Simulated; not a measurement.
# NiO (Fm-3m): a series of runs

The runs below take NiO through electric field gradients, density of states, elastic constants, with PBEsol+D4+U, PBE+U, PBEsol+U.

All numbers are computed with an electronic-structure code; they aren't measurements. Logs are shortened: lines on timing, memory, paths and dates and some standing lists are left out, and cuts for length are marked.

### Step 1. The structure

Symmetry: Fm-3m, No. 225, cubic system. The conventional cell has a = 4.172 Å, b = 4.172 Å, c = 4.172 Å, α = 90.00°, β = 90.00°, γ = 90.00°. Around Ni (site symmetry m-3m) lie 6 O at 2.09 Å. O (site symmetry m-3m) has 6 Ni at 2.09 Å as nearest neighbours.

### Step 2. Electric field gradients, PBEsol+D4+U, collinear spin, random start

File input.yaml:

```yaml
crystal:
  lattice:
    - [0.0, 2.0859016414, 2.0859016414]
    - [2.0859016414, 0.0, 2.0859016414]
    - [2.0859016414, 2.0859016414, 0.0]
  atoms:
    - { symbol: Ni, position: [0.0, 0.0, 0.0], spin: -0.34 }
    - { symbol: O, position: [0.5, 0.5, 0.5] }
hamiltonian:
  xc: pbesol
  pseudopotentials: { kind: paw, level: accurate }
  dispersion: d4
  hubbard: { sites: [{ species: Ni, l: d, u_eff: 5.0 }] }
magnetization:
  spin_polarized: true
kpoints:
  mp_grid: { grid: [11, 11, 11] }
scf:
  occupations: { method: cold, width: 0.05 }
output:
  forces: true
  stress: true
  eigenvalues: true
  efg: {}
```

Potentials or basis: built-in PAW earlier set.

Command:

```bash
$ dft run input.yaml --threads 1 --pin off --max-ram 2560MiB --backend cpu --events-out ev --progress --plain --runs-dir out
```

Log:

```text
Warning: RAYON_NUM_THREADS=1 ignored (pool sized by the plan → 1); use --threads N
Ni: projections on atomic orbitals take those of the free atom [Ne] 3s2 3p6 3d8 4s2, of charge +0.00 (hamiltonian.pseudopotentials.projection_atoms); the dataset's partial waves leave at most 5.4e-8 of an orbital's norm unspanned inside its sphere
O: projections on atomic orbitals take those of the free atom [He] 2s2 2p4, of charge +0.00 (hamiltonian.pseudopotentials.projection_atoms); the dataset's partial waves leave at most 4.6e-8 of an orbital's norm unspanned inside its sphere
Engine: dft, x86_64-unknown-linux-gnu
Pseudopotentials: kind: paw, level: accurate
Pseudopotential: Ni, paw, valence charge 18, recommended cutoff 1080 eV (high), Ni.paw
Pseudopotential: O, paw, valence charge 6, recommended cutoff 900 eV (normal), O.paw#accurate
Functional definition: PBEsol
  exchange = pbesol_x
  correlation = pbesol_c
Crystal: 2 atoms, lattice volume = 18.151 Å³
Basis set: ecut = 1080 eV, 1459 PW (Γ), exchange–correlation on 64×64×64 points (8 copies of the dense FFT grid, shifted against one another)
Bands: 17, of which v1, the nominal top of the filled ones, is band 12 counted from 1 (11 counted from 0)
Symmetry: 48 space group operations
Space group: Fm-3m (ITA 225), of the structure as read, at distance tolerance 2.6e-5 Å
Magnetic group: BNS 225.116 (UNI 1618), of the structure as read, at distance tolerance 2.6e-5 Å
k-points: 56 of 1331
Non-local potential: Ni, projectors of the file, l = 0: 3, l = 1: 3, l = 2: 3, l = 3: 2, l = 4: 1
Non-local potential: O, projectors of the file, l = 0: 2, l = 1: 2, l = 2: 2, l = 3: 1
PAW form: soft (Blöchl's): semilocal exchange-correlation on the pseudo side does not see the compensation charge
PAW frozen core: Ni, regenerated for the run's functional, and the local potential with it (the file was generated under x = pbe(κ = 0.804, μ = 0.2195149727645171), c = pbe(β = 0.06672455060314922))
PAW frozen core: O, regenerated for the run's functional, and the local potential with it (the file was generated under x = pbe(κ = 0.804, μ = 0.2195149727645171), c = pbe(β = 0.06672455060314922))
PAW one-centre angular grid: Ni, 590 points (default); XC on 64 Gauss nodes
PAW one-centre angular grid: O, 194 points (default); XC on 64 Gauss nodes
Initial density: superposition of atomic densities (chi_scale 0.1, normalization cell, long waves kept (reshape's long-wave potential 0.00 eV rms))
Starting moments: Σ|m| = 0.34 μB on 1 of 2 sites
Initial wavefunctions: pseudopotential atomic-orbital guess
Functional: x = pbesol(κ = 0.804, μ = 0.12345679012345678), c = pbesol(β = 0.046)
SCF iter   1: F=—  HF=-6366.898023 eV  |F-HF|=—  |Δ(HF+E_count)|=         —  Δρ=2.50e-1 (↑2.50e-1 ↓2.06e-1)  dr2=3.35e1  dr2_m=9.64e-2  M=-0.132 μB ∫|m|=0.132 μB  β_m=0.30  ethr=3.10e-3  ⟨swp⟩=3.4  Hψ=7750  notcnv=0
preconditioner: auto → none  [metal: Δε(μ)=0.010 eV  Ē_g=16.178 eV  σ=0.050 eV  W_gap=0.11  n_scr=8 (ndim 8)  ℏωp=34.9 eV  f_vac=0.000  D(μ)=1.56/eV (n_scr^D=14)  sad-step TF]
SCF iter   2: F=—  HF=-6362.140202 eV  |F-HF|=—  |Δ(HF+E_count)|=    4.76e0  Δρ=6.50e-2 (↑6.50e-2 ↓5.18e-2)  dr2=5.06e-1  dr2_m=1.96e-2  M=-0.352 μB ∫|m|=0.352 μB  β_m=1.00  ethr=3.10e-3  ⟨swp⟩=3.1  Hψ=5034  notcnv=0  defer=86
SCF iter   3: F=—  HF=-6362.079146 eV  |F-HF|=—  |Δ(HF+E_count)|=   6.11e-2  Δρ=3.33e-2 (↑3.33e-2 ↓3.05e-2)  dr2=1.85e-1  dr2_m=7.32e-3  M=-0.411 μB ∫|m|=0.411 μB  β_m=1.00  ethr=2.11e-3  ⟨swp⟩=3.1  Hψ=4578  notcnv=0  defer=73
SCF iter   4: F=—  HF=-6362.099878 eV  |F-HF|=—  |Δ(HF+E_count)|=   2.07e-2  Δρ=1.58e-2 (↑1.00e-2 ↓1.58e-2)  dr2=2.35e-2  dr2_m=1.59e-2  M=-0.508 μB ∫|m|=0.508 μB  β_m=1.00  ethr=7.70e-4  ⟨swp⟩=2.0  Hψ=4532  notcnv=0  defer=76
SCF iter   5: F=—  HF=-6362.213179 eV  |F-HF|=—  |Δ(HF+E_count)|=   1.13e-1  Δρ=4.01e-2 (↑4.01e-2 ↓2.84e-2)  dr2=5.24e-2  dr2_m=1.86e-1  M=-0.888 μB ∫|m|=0.888 μB  β_m=1.00  ethr=9.77e-5  ⟨swp⟩=2.1  Hψ=2871  notcnv=0  defer=76
SCF iter   6: F=—  HF=-6362.386028 eV  |F-HF|=—  |Δ(HF+E_count)|=   1.73e-1  Δρ=3.02e-2 (↑3.02e-2 ↓2.82e-2)  dr2=5.03e-3  dr2_m=1.39e-1  M=-1.210 μB ∫|m|=1.210 μB  β_m=1.00  ethr=9.77e-5  ⟨swp⟩=2.5  Hψ=3840  notcnv=0  defer=80
SCF iter   7: F=—  HF=-6362.609406 eV  |F-HF|=—  |Δ(HF+E_count)|=   2.23e-1  Δρ=3.33e-2 (↑2.54e-2 ↓3.33e-2)  dr2=1.68e-2  dr2_m=1.41e-1  M=-1.533 μB ∫|m|=1.533 μB  β_m=1.00  ethr=2.10e-5  ⟨swp⟩=2.2  Hψ=4359  notcnv=0  defer=69
SCF iter   8: F=—  HF=-6362.933442 eV  |F-HF|=—  |Δ(HF+E_count)|=         —  Δρ=5.54e-2 (↑5.54e-2 ↓3.31e-2)  dr2=3.43e-1  dr2_m=2.64e-1  M=-1.959 μB ∫|m|=1.959 μB  β_m=1.00  ethr=2.10e-5  ⟨swp⟩=2.1  Hψ=3974  notcnv=0  defer=76
Mixer restart at iter 8: flushing history
SCF iter   9: F=—  HF=-6363.162157 eV  |F-HF|=—  |Δ(HF+E_count)|=   2.29e-1  Δρ=9.48e-3 (↑8.44e-3 ↓9.48e-3)  dr2=1.06e-2  dr2_m=3.50e-3  M=-1.995 μB ∫|m|=1.996 μB  β_m=1.00  ethr=2.10e-5  ⟨swp⟩=3.1  Hψ=4855  notcnv=0  defer=65
SCF iter  10: F=—  HF=-6363.390687 eV  |F-HF|=—  |Δ(HF+E_count)|=   2.29e-1  Δρ=1.07e-2 (↑1.07e-2 ↓5.04e-3)  dr2=2.34e-2  dr2_m=5.00e-3  M=-2.000 μB ∫|m|=2.003 μB  β_m=1.00  ethr=2.10e-5  ⟨swp⟩=2.5  Hψ=4013  notcnv=0  defer=68
SCF iter  11: F=—  HF=-6363.530552 eV  |F-HF|=—  |Δ(HF+E_count)|=   1.40e-1  Δρ=1.32e-2 (↑1.32e-2 ↓9.93e-3)  dr2=8.66e-2  dr2_m=6.22e-4  M=-2.000 μB ∫|m|=2.002 μB  β_m=0.30  ethr=2.10e-5  ⟨swp⟩=2.7  Hψ=3786  notcnv=0  defer=68
SCF iter  12: F=—  HF=-6363.591362 eV  |F-HF|=—  |Δ(HF+E_count)|=   6.08e-2  Δρ=1.34e-2 (↑1.34e-2 ↓2.61e-3)  dr2=3.99e-2  dr2_m=5.75e-3  M=-2.000 μB ∫|m|=2.005 μB  β_m=1.00  ethr=2.10e-5  ⟨swp⟩=2.0  Hψ=4417  notcnv=0  defer=70
SCF iter  13: F=—  HF=-6363.624569 eV  |F-HF|=—  |Δ(HF+E_count)|=   3.32e-2  Δρ=1.40e-3 (↑1.40e-3 ↓1.05e-3)  dr2=8.97e-4  dr2_m=5.68e-5  M=-2.000 μB ∫|m|=2.004 μB  β_m=0.30  ethr=2.10e-5  ⟨swp⟩=2.1  Hψ=3488  notcnv=0  defer=70
SCF iter  14: F=—  HF=-6363.649870 eV  |F-HF|=—  |Δ(HF+E_count)|=   2.53e-2  Δρ=2.83e-3 (↑2.83e-3 ↓9.56e-4)  dr2=8.90e-4  dr2_m=5.12e-4  M=-2.000 μB ∫|m|=2.005 μB  β_m=1.00  ethr=3.74e-6  ⟨swp⟩=2.1  Hψ=3611  notcnv=0  defer=70
SCF iter  15: F=—  HF=-6363.663098 eV  |F-HF|=—  |Δ(HF+E_count)|=   1.32e-2  Δρ=1.06e-3 (↑1.06e-3 ↓6.07e-4)  dr2=4.01e-5  dr2_m=1.13e-4  M=-2.000 μB ∫|m|=2.005 μB  β_m=0.30  ethr=3.71e-6  ⟨swp⟩=2.4  Hψ=3140  notcnv=0  defer=70
Mixer restart at iter 15: flushing history
spin-set hold released at iteration 15 (site moments' squared step at or under half its running peak, from the soft ceiling on): the magnetisation degrees of freedom join the quasi-Newton model from the next iteration; the mixer history was flushed
SCF iter  16: F=—  HF=-6363.684453 eV  |F-HF|=—  |Δ(HF+E_count)|=         —  Δρ=3.08e-3 (↑3.08e-3 ↓1.50e-3)  dr2=5.28e-4  dr2_m=8.36e-4  M=-2.000 μB ∫|m|=2.006 μB  β_m=1.00  ethr=1.67e-7  ⟨swp⟩=2.0  Hψ=3154  notcnv=0  defer=70
Mixer restart at iter 16: flushing history
SCF iter  17: F=—  HF=-6361.974785 eV  |F-HF|=—  |Δ(HF+E_count)|=         —  Δρ=8.56e-2 (↑8.56e-2 ↓1.77e-2)  dr2=1.32e0  dr2_m=3.04e-1  M=-1.757 μB ∫|m|=1.761 μB  ethr=2.08e-4  ⟨swp⟩=2.0  Hψ=2252  notcnv=0  defer=70
Mixer restart at iter 17: flushing history
SCF iter  18: F=—  HF=-6363.671230 eV  |F-HF|=—  |Δ(HF+E_count)|=         —  Δρ=1.81e-3 (↑1.81e-3 ↓9.00e-4)  dr2=1.96e-4  dr2_m=2.93e-4  M=-2.000 μB ∫|m|=2.005 μB  β_m=0.30  ethr=1.67e-7  ⟨swp⟩=4.2  Hψ=5860  notcnv=0  defer=23
SCF iter  19: F=—  HF=-6363.675656 eV  |F-HF|=—  |Δ(HF+E_count)|=   4.43e-3  Δρ=1.68e-3 (↑1.68e-3 ↓1.24e-3)  dr2=8.86e-5  dr2_m=3.38e-4  M=-2.000 μB ∫|m|=2.006 μB  β_m=0.65  ethr=1.67e-7  ⟨swp⟩=2.2  Hψ=4082  notcnv=0  defer=22
SCF iter  20: F=—  HF=-6363.681100 eV  |F-HF|=—  |Δ(HF+E_count)|=   5.44e-3  Δρ=1.63e-3 (↑1.63e-3 ↓1.34e-4)  dr2=3.39e-4  dr2_m=1.28e-4  M=-2.000 μB ∫|m|=2.006 μB  β_m=0.69  ethr=1.67e-7  ⟨swp⟩=2.1  Hψ=3316  notcnv=0  defer=22
SCF iter  21: F=—  HF=-6363.681150 eV  |F-HF|=—  |Δ(HF+E_count)|=         —  Δρ=1.08e-3 (↑7.90e-4 ↓1.08e-3)  dr2=4.61e-4  dr2_m=4.36e-6  M=-2.000 μB ∫|m|=2.006 μB  β_m=0.69  ethr=1.67e-7  ⟨swp⟩=2.1  Hψ=3305  notcnv=0  defer=22
Mixer restart at iter 21: flushing history
iteration 21: the input's own smearing fills from here on; a Gaussian of 0.05 eV has filled iterations ahead of it
SCF iter  22: F=—  HF=-6363.681476 eV  |F-HF|=—  |Δ(HF+E_count)|=   3.26e-4  S|Δr|=    0.00e0  Δρ=2.28e-3 (↑2.28e-3 ↓1.31e-3)  dr2=1.75e-3  dr2_m=4.76e-5  M=-2.000 μB ∫|m|=2.006 μB  β_m=0.44  ethr=1.67e-7  ⟨swp⟩=2.9  Hψ=3816  notcnv=0  defer=22  recentre
SCF iter  23: F=—  HF=-6363.681046 eV  |F-HF|=—  |Δ(HF+E_count)|=   4.30e-4  S|Δr|=    0.00e0  Δρ=2.14e-4 (↑1.01e-4 ↓2.14e-4)  dr2=1.81e-6  dr2_m=3.92e-6  M=-2.000 μB ∫|m|=2.006 μB  β_m=0.73  ethr=1.67e-7  ⟨swp⟩=2.2  Hψ=3374  notcnv=0  defer=22
SCF iter  24: F=—  HF=-6363.681048 eV  |F-HF|=—  |Δ(HF+E_count)|=   2.22e-6  S|Δr|=    0.00e0  Δρ=2.27e-5 (↑2.27e-5 ↓6.88e-6)  dr2=2.77e-8  dr2_m=3.61e-8  M=-2.000 μB ∫|m|=2.006 μB  β_m=0.84  ethr=4.17e-10  ⟨swp⟩=4.9  Hψ=9595  notcnv=0
iter 25 met the thresholds in force, and the SCF goes on: an eigenvalue changes by 0.97 meV, over its tolerance of 0.50 meV (output.eigenvalues, Limitations)
SCF iter  25: F=-6363.681048 eV  HF=-6363.681048 eV  |F-HF|=4.80e-8  |Δ(HF+E_count)|=   3.02e-8  S|Δr|=    0.00e0  Δρ=1.57e-5 (↑7.00e-6 ↓1.57e-5)  dr2=4.58e-8  dr2_m=4.43e-9  M=-2.000 μB ∫|m|=2.006 μB  β_m=0.69  ethr=1.15e-10  ⟨swp⟩=4.7  Hψ=7018  notcnv=0
SCF iter  26: F=-6363.681048 eV  HF=-6363.681048 eV  |F-HF|=1.67e-9  |Δ(HF+E_count)|=   1.53e-8  S|Δr|=    0.00e0  Δρ=4.68e-6 (↑4.68e-6 ↓5.27e-7)  dr2=2.68e-9  dr2_m=9.47e-10  M=-2.000 μB ∫|m|=2.006 μB  ethr=1.15e-10  ⟨swp⟩=2.0  Hψ=6409  notcnv=0
WARN: dispersion: an atom stands within reach of a switch of its C6 between two reference coordination numbers of its element: through that C6 alone, e_disp changes by 0.025 eV or more while the distances to its neighbours run over a stretch of 0.05 Å that contains this geometry (sites counted from 0 in the run's list of atoms or, in a supercell that it derives, in that cell's: here a list of 2) — site 0 (Ni): coordination number 4.230 (about 3.37 to 5.09 with every neighbour 0.05 Å farther or nearer), switch near 3.801 between the references 5.918 (weight 0.99) and 1.684 (weight 0.00), e_disp changing by some 0.05 eV. This is how the published method behaves, and the energy and the forces stay consistent. Where you compare this geometry's total energy with another's, compare their components.e_disp too, and, where the geometries are yours to choose, keep both on one side of the switch, which a site's coordination number tells: a relaxation that ends in reach of it can search the other side under relax.adjacent_minimum: search, except where no move that the cell, the constraints and the symmetry allow carries the atom there
SCF 1 converged in 26 iterations: F = -6363.681048 eV  dr2 = 2.68e-9
this state was not tested for a lower state beside it, because cold or Methfessel-Paxton smearing, or corrected tetrahedra, fill the levels in a way that the test cannot read (fill_not_monotonic; see scf.lower_state_search)
SCF converged after 26 iterations
an eigenvalue changed by more than its tolerance at an iteration that met the thresholds in force, so the SCF went on 1 time: the last check found none over its tolerance
Magnetization: -2.0000 μB (11.0000 up, 13.0000 down)
Absolute magnetization: 2.0061 μB (∫|ρ↑−ρ↓|, with the PAW one-centre terms)
Spin contamination: 0.0017 ħ² per cell (⟨S²⟩ above its minimum at these occupations)
Per-site moments (μB) at R_I (Å): [(-1.6877699742096386, 0.8604344270775), (-0.24254290466063616, 0.8604344270775)]
Free energy (F): -6363.681048 eV
Harris-Foulkes:  -6363.681048 eV  (|F-HF|=1.67e-9)
Internal energy: -6363.681048 eV  (E = F + TS)
E sigma→0 (E₀):  -6363.681048 eV
Fermi energy:    14.794802 eV
Step filling:    the computed levels leave a gap of 1.4898 eV = 29.8 smearing widths at the electron count; against every level under it full and every level over it empty, smearing changes F+E_penalty+E_count by -9.79e-102 meV and its σ→0 estimate by -1.62e-98 meV
--- Per-component energies (eV) ---
  E_band       = -345.117100
  E_kinetic    = 940.612363
  E_local      = -4375.140564  (includes V_loc(G=0)·N_el)
  E_nonlocal   = 588.800134
  E_hartree    = 1469.562024
  E_xc         = -253.674204
  E_vxc        = -321.712011  (∫ρ·V_xc dr)
  E_hubbard    = 0.702904  (on-site DFT+U / exact-exchange correction)
  E_vhub       = -19.306775  (the Hubbard potential's part of the band-sum identity)
  E_paw        = -1479.622699  (= ΣΔE_a, less E_core_relax)
  E_vpaw       = -97.493301  (= ΣTr[D̂ρ^β], less what the cores' own moments, if any, meet on the grid)
  E_core_relax = -0.000017  (the energy of the cores' relaxation)
  E_aug_tail   = 0.000062  (compensation charges beyond the density's cutoff)
  E_ewald      = -3254.798910
  E_disp       = -0.354541  (pairwise vdW)
  E_core_change = 0.232400  (= ΣΔE_core)
  E_smearing   = 0.000000  (= −TS)
  E_closure    = -0.000000  (closes the sum)
  Σ components = -6363.681048   (vs F -6363.681048, Δ=0.00e0)
--- Forces (eV/Å), atoms counted from 1 ---
  atom   1  Ni    -0.00000000    -0.00000000     0.00000000
  atom   2  O      0.00000000    -0.00000000    -0.00000000
  max |Σ_I F_I| component: 2.47e-29 eV/Å
--- Stress (GPa, compression-positive) ---
        0.622411      -0.000000       0.000000
       -0.000000       0.622411       0.000000
        0.000000       0.000000       0.622411
  P = ⅓ Tr σ = 0.6224 GPa (6.224 kbar)
--- PAW observables at the nuclei: V_zz in 10²¹ V/m², potentials from the cell's mean, atoms counted from 1 ---
  atom   1  Ni V_zz =    +0.000000   η = 0.0000   by run symmetry: forbidden
            electrostatic potential = -3570.629672 V   contact ρ = 132435.619123 e/Å³   contact ρ_s (e/Å³): all electrons +1.480143, valence -4.244713
  atom   2  O  V_zz =    -0.000000   η = 0.0000   by run symmetry: forbidden
            electrostatic potential = -627.861809 V   contact ρ = 2146.936817 e/Å³   contact ρ_s (e/Å³): all electrons -2.440669, valence -2.815030
--- Band table (eV; the first three rows and the last of 112) ---
  k-point 0 ↑: bands = ["-87.9856", "-48.5370", "-48.5370", "-48.5370", "-4.9961", "10.0584", "10.0584", "10.0584", "12.4782", "12.4782", "12.4782", "15.5027", "15.5027", "16.5230", "32.1304", "33.5195", "33.5195"]
  k-point 1 ↑: bands = ["-87.9854", "-48.5398", "-48.5374", "-48.5374", "-4.8940", "9.8578", "10.0656", "10.0656", "12.0590", "12.3050", "12.3050", "15.7685", "15.7685", "17.1643", "30.4869", "33.2503", "33.2503"]
  k-point 2 ↑: bands = ["-87.9848", "-48.5470", "-48.5384", "-48.5384", "-4.6071", "9.0996", "10.0582", "10.0582", "11.6062", "11.9824", "11.9824", "16.3745", "16.3745", "18.4237", "28.3139", "32.1700", "32.1700"]
  k-point 55 ↓: bands = ["-90.1391", "-50.6664", "-50.6650", "-50.6569", "-3.9192", "7.1227", "7.6268", "7.6872", "9.3004", "9.9333", "10.7344", "10.8101", "12.0727", "22.9670", "24.9850", "25.2127", "28.2274"]
Occupation matrices written to <dir>
```

Run time: 9.1 s. Hardware: 1 thread of AMD EPYC 9B45 (Zen 5), shared host; peak memory 0.56 GiB.

What came out:

```yaml
Free_energy: -6363.6810 eV
Pressure: 0.6 GPa
Band_gap_on_the_k_mesh: 1.49 eV, indirect (least direct gap 2.24 eV)
Net_moment: -2.00 μB per cell
Absolute_moment: 2.01 μB per cell
Site_moments: Ni -1.69; O -0.24 μB
```

Eigenvalues of the final occupation matrices:
| site | spin | trace | eigenvalues |
| --- | --- | --- | --- |
| site 1 | 1 | 3.30 | 0.15 0.15 1.00 1.00 1.00 |
| site 1 | 2 | 4.99 | 1.00 1.00 1.00 1.00 1.00 |

Caveat: the magnetic or orbital state may not be the lowest; odd divisions of the mesh miss points on the zone boundary, where band edges often lie, so the gap on the mesh can be too wide; a cell with one magnetic atom can't hold antiferromagnetic order, which such compounds often take; the PAW data sets come from PBE, with cores solved anew for the run's functional, which leaves a small shift of forces and pressure. The state reached can hang on the start; a lower one may exist.

[end of part 1 of 2]
